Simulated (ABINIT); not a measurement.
Write the native input for ABINIT 10.8.3 (patched build) that does the following.

* Task: equation of state
* Functional: BP86
* Dispersion: D3
* Potentials or basis: JTH PAW PBE v2.0
* Cutoff: 544 eV
* k mesh: 8 × 8 × 8
* Occupations: fermi-dirac, width 0.05 eV
* Spin: no spin polarisation
* Fine-grid cutoff: 1088.46 eV
* Exchange and correlation inside the PAW spheres: full angular mesh (pawxcdev 0, this build's default; the released program takes 1)

The system is Li2S.

```
S Li
1.0
     0.00000    2.84450    2.84450
     2.84450    0.00000    2.84450
     2.84450    2.84450    0.00000
S Li
1 2
Direct
  0.00000 0.00000 0.00000
  0.75000 0.75000 0.75000
  0.25000 0.25000 0.25000
```

One way to write it, as run:

run.abi

```
ndtset 7
getwfk -1
scalecart1 3*0.9795861087
scalecart2 3*0.9864848297
scalecart3 3*0.9932883884
scalecart4 3*1.0000000000
scalecart5 3*1.0066227096
scalecart6 3*1.0131594038
scalecart7 3*1.0196128224

pp_dirpath "./"
pseudos "S.GGA_PBE-JTH.xml, Li.GGA_PBE-JTH.xml"

acell 3*1.0 Angstrom
rprim
     0.0000000000     2.8445000000     2.8445000000
     2.8445000000     0.0000000000     2.8445000000
     2.8445000000     2.8445000000     0.0000000000
ntypat 2
znucl 16 3
natom 3
typat 1 2 2
xred
     0.0000000000     0.0000000000     0.0000000000
     0.7500000000     0.7500000000     0.7500000000
     0.2500000000     0.2500000000     0.2500000000

ecut 544.227725 eV
pawecutdg 40.0

kptopt 1
ngkpt 8 8 8
nshiftk 1
shiftk 0.0 0.0 0.0

ixc -106132
vdw_xc 6

nband 10
occopt 3
tsmear 0.00183747

nstep 100
tolvrs 1.0e-9

iomode 3
prtwf 1
prtden 0
prteig 0
prtebands 0
enunit 2
```

Potentials or basis: JTH PAW PBE v2.0.

Run with:

```bash
$ abinit run.abi > log 2>&1
```

Results of the run:

* Equilibrium volume: 14.21 Å³/atom (rough: see the caveat)
* Bulk modulus: 52 GPa (rough)

Caveat: pressures at fixed basis lie under the slope of the energies; the minimum lies near or beyond the end of the volumes run; the PAW data sets were made with another functional, which shifts forces and pressure a little.

It took 73 s on 1 thread of Arm Neoverse V2, on a shared host, peak memory 0.14 GiB.
